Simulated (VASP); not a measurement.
Runs of VASP 6.6.1 on SrHfO3. The structure is cubic, space group Pm-3m (No. 221). The conventional cell has a = 4.157 Å, b = 4.157 Å, c = 4.157 Å, α = 90.00°, β = 90.00°, γ = 90.00°. Around O (site symmetry 4/mmm) lie 2 Hf at 2.08 Å. Sr (site symmetry m-3m) is surrounded by 12 O at 2.94 Å. Hf (site symmetry m-3m) has 6 O at 2.08 Å as nearest neighbours. 

```tsv
task	level	U	cell	cutoff (eV)	gap on the mesh (eV)	pressure (GPa)	relaxed volume (Å³/atom)
relaxation of cell and atoms	PBE	-	relaxed	600	(c)	0.0	(b)
single point	PBE+U	Hf d U = 5.0 eV	Pm-3m, 14.58 Å³/atom	520	4.25	1.9	-
single point	PBE	-	Pm-3m, 14.3 Å³/atom	520	3.72	(a)	-
relaxation of cell and atoms	PBE+U	Hf d U = 5.0 eV	relaxed	600	4.17	0.0	14.75
```

Alike in all rows: potentials or basis VASP PAW PBE potentials, release 64 (O, Sr_sv, Hf_pv); no spin polarisation; k mesh 4 × 4 × 4; smearing fermi-dirac 0.1 eV.

**Question.** Fill in the values left out.

**Answer.** (a) -1.4; (b) 14.16; (c) 3.74.

Caveats: spin-orbit coupling is left out, which moves the levels of the heavy elements.

A k mesh can miss the band edges, and the runs leave out spin-orbit coupling on Hf, Sr.

Wall times with 5 atoms in the input: PBE+U single point, 9.4 s; PBE single point, 10 s; PBE+U cell relaxation, 31 s; PBE cell relaxation, 33 s. They ran on one MPI rank of Intel Xeon 6975P-C (Granite Rapids). Launch command: `mpirun -np 1 vasp_std > vasp.out`. The times give a sense of scale, and aren't a controlled comparison. The hosts were shared, so the times are rough.
